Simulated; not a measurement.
Start of a relaxation, 1 CO2 a cell, tilted, over a bridge Zn-Zn site (ZnS, P6_3mc (No. 186), (1 0 0) face):

```
CELL_PARAMETERS angstrom
7.58789 0.00000 0.00000
0.00000 6.23549 0.00000
0.00000 0.00000 22.44027
ATOMIC_POSITIONS crystal
Zn 0.50000 0.99439 0.35650
Zn 0.00000 0.99439 0.35650
S 0.50000 0.62061 0.35650
S 0.00000 0.62061 0.35650
Zn 0.75000 0.49439 0.40531
Zn 0.25000 0.49439 0.40531
S 0.75000 0.12061 0.40531
S 0.25000 0.12061 0.40531
Zn 0.75000 0.98954 0.50726
Zn 0.25000 0.98954 0.50726
S 0.75000 0.61196 0.50634
S 0.25000 0.61196 0.50634
Zn 0.00000 0.43419 0.53135
Zn 0.50000 0.43419 0.53135
S 0.00000 0.09277 0.55778
S 0.50000 0.09277 0.55778
O 0.25000 0.43419 0.61660
C 0.21152 0.62699 0.61793
O 0.17304 0.81978 0.61925
```

Theory: DFT PBE+D3(BJ), scalar-relativistic, plane waves, PAW. Settings: cutoff 420 eV, Γ-centred mesh 2×3×1 on the computed 19-atom cell, Gaussian smearing of 0.05 eV; no spin polarisation. The cell repeats along c with a dipole correction in the vacuum.

Atoms 1, 2, 3, 4, 5, 6, 7, 8 (counted from 1) are held. The cell is fixed. Force threshold 0.04 eV/Å.

Task: Where does it end?

Result: The energy falls by 1.702 eV in 18 steps, to:

```yaml
crystal:
  lattice:
    - [7.58789, 0.00000, 0.00000]
    - [0.00000, 6.23549, 0.00000]
    - [0.00000, 0.00000, 22.44027]
  atoms:
    - { symbol: Zn, position: [0.50000, 0.99439, 0.35650] }
    - { symbol: Zn, position: [0.00000, 0.99439, 0.35650] }
    - { symbol: S, position: [0.50000, 0.62061, 0.35650] }
    - { symbol: S, position: [0.00000, 0.62061, 0.35650] }
    - { symbol: Zn, position: [0.75000, 0.49439, 0.40531] }
    - { symbol: Zn, position: [0.25000, 0.49439, 0.40531] }
    - { symbol: S, position: [0.75000, 0.12061, 0.40531] }
    - { symbol: S, position: [0.25000, 0.12061, 0.40531] }
    - { symbol: Zn, position: [0.75044, 0.98888, 0.50726] }
    - { symbol: Zn, position: [0.24922, 0.99003, 0.50682] }
    - { symbol: S, position: [0.74983, 0.61227, 0.50586] }
    - { symbol: S, position: [0.25029, 0.61240, 0.50644] }
    - { symbol: Zn, position: [0.99942, 0.43545, 0.53099] }
    - { symbol: Zn, position: [0.50098, 0.43901, 0.53503] }
    - { symbol: S, position: [0.00000, 0.09436, 0.55775] }
    - { symbol: S, position: [0.49977, 0.09251, 0.55730] }
    - { symbol: O, position: [0.49816, 0.60873, 0.64276] }
    - { symbol: C, position: [0.38052, 0.71455, 0.66003] }
    - { symbol: O, position: [0.26301, 0.81665, 0.67780] }
```

The end is the local minimum or symmetric point that this start leads to. The slab is only 4.4 Å thick, so the energy isn't converged with thickness.

Cost: 1 run of about 8.2 core-minutes, on Intel Xeon 6975P-C (Granite Rapids) (shared hosts).